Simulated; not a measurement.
## MnI2: equation of state with LDA

Crystal: MnI2.

```
CELL_PARAMETERS angstrom
4.16000 0.00000 0.00000
-2.08000 3.60267 0.00000
0.00000 0.00000 6.82000
ATOMIC_POSITIONS crystal
I 0.66667 0.33333 0.75000
I 0.33333 0.66667 0.25000
Mn 0.00000 0.00000 0.00000
```

| Quantity | Value |
| --- | --- |
| Program | unnamed code |
| Task | equation of state |
| Functional | LDA |
| Potentials or basis | all-electron LAPW, scalar-relativistic |
| Basis error allowed | 0.002 eV/atom |
| k mesh | 7 × 7 × 4 |
| Occupations | fermi-dirac, width 0.05 eV |
| Spin | collinear spin, ferromagnetic start |
| Starting moments | [0.0, 0.0, 4.0] μB |

- Equilibrium volume: 30.12 Å³/atom (rough: see the caveat)
- Bulk modulus at fixed shape and positions: 43 GPa (rough)

Energy against volume, from the lowest point:
| volume (Å³/atom) | energy (meV/atom) |
| --- | --- |
| 32.026 | 0.00 |
| 32.708 | 11.06 |
| 33.389 | 24.66 |
| 34.071 | 40.49 |
| 34.752 | 58.28 |
| 35.433 | 77.79 |
| 36.115 | 98.81 |

All runs of the series together: 89 s on 4 threads of Intel(R) Xeon(R) Platinum 8259CL CPU @ 2.50GHz (Skylake/Cascade Lake) (shared host).

Caveat: the minimum lies near or beyond the end of the volumes run; the cell was scaled at fixed shape and fractional positions, which overstates the stiffness of a crystal with free parameters, most of all of layers and chains. Spin-orbit coupling is left out, which matters for the levels of I.
